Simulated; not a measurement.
Density of states of InBi (F-43m, a = 6.757 Å, b = 6.757 Å, c = 6.757 Å, α = 90.00°, β = 90.00°, γ = 90.00°), in states per eV and primitive cell, averaged over bins of 0.4 eV. All numbers below come from DFT r2SCAN, scalar-relativistic, plane waves, PAW.

Settings: cutoff 500 eV, Γ-centred mesh 12×12×12 on the computed 2-atom cell, Gaussian smearing of 0.10 eV; no spin polarisation.

The cell is relaxed at this level. The states (both spins) are summed by tetrahedra on a 18×18×18 mesh at the self-consistent density. Energies are bin centres; the table starts no lower than −8 eV and ends at 6 eV, or lower where the solved bands end.

The gap is zero at this level, with almost no states at the Fermi level.

| E − E_F (eV) | total | Bi 6p | In 5p | In 5s | Bi 6s |
| --- | --- | --- | --- | --- | --- |
| -5.75 | 2.16 | 0.89 | 0.06 | 1.16 | 0.04 |
| -5.35 | 1.23 | 0.50 | 0.06 | 0.60 | 0.06 |
| -4.95 | 0.59 | 0.23 | 0.03 | 0.27 | 0.05 |
| -4.55 | 0.36 | 0.14 | 0.02 | 0.16 | 0.04 |
| -4.15 | 0.24 | 0.09 | 0.01 | 0.11 | 0.03 |
| -3.75 | 0.16 | 0.06 | 0.01 | 0.07 | 0.02 |
| -3.35 | 0.11 | 0.04 | 0.00 | 0.05 | 0.02 |
| -2.95 | 1.09 | 0.61 | 0.41 | 0.05 | 0.02 |
| -2.55 | 1.51 | 0.86 | 0.55 | 0.06 | 0.02 |
| -2.15 | 1.95 | 1.16 | 0.70 | 0.05 | 0.02 |
| -1.75 | 1.90 | 1.19 | 0.65 | 0.04 | 0.01 |
| -1.35 | 1.73 | 1.14 | 0.54 | 0.02 | 0.01 |
| -0.95 | 1.26 | 0.88 | 0.35 | 0.01 | 0.00 |
| -0.55 | 0.55 | 0.41 | 0.13 | 0.00 | 0.00 |
| -0.15 | 0.16 | 0.12 | 0.03 | 0.00 | 0.00 |
| 0.25 | 0.11 | 0.04 | 0.03 | 0.03 | 0.01 |
| 0.65 | 0.37 | 0.13 | 0.10 | 0.09 | 0.04 |
| 1.05 | 0.54 | 0.19 | 0.15 | 0.13 | 0.05 |
| 1.45 | 1.24 | 0.38 | 0.43 | 0.26 | 0.11 |
| 1.85 | 1.94 | 0.61 | 0.65 | 0.40 | 0.15 |
| 2.25 | 1.12 | 0.32 | 0.42 | 0.19 | 0.09 |
| 2.65 | 0.87 | 0.23 | 0.39 | 0.13 | 0.06 |
| 3.05 | 0.86 | 0.21 | 0.46 | 0.09 | 0.04 |
| 3.45 | 1.47 | 0.35 | 0.83 | 0.09 | 0.05 |
| 3.85 | 1.78 | 0.44 | 1.00 | 0.07 | 0.04 |
| 4.25 | 1.29 | 0.34 | 0.71 | 0.04 | 0.01 |
| 4.65 | 2.23 | 0.58 | 1.01 | 0.06 | 0.02 |
| 5.05 | 1.56 | 0.39 | 0.68 | 0.05 | 0.03 |
| 5.45 | 1.18 | 0.27 | 0.48 | 0.03 | 0.03 |

The columns after the total are the Löwdin projections on the occupied valence shells of the potentials. The rest of the total lies in shells that are empty in the free atom, which aren't projected, and between the atoms.

Spin-orbit coupling is left out, which matters for the bands of heavy elements.

Whether InBi exists in this form wasn't checked.

Cost: 1 run of about 1.6 core-minutes, on Arm Neoverse V1 (shared hosts).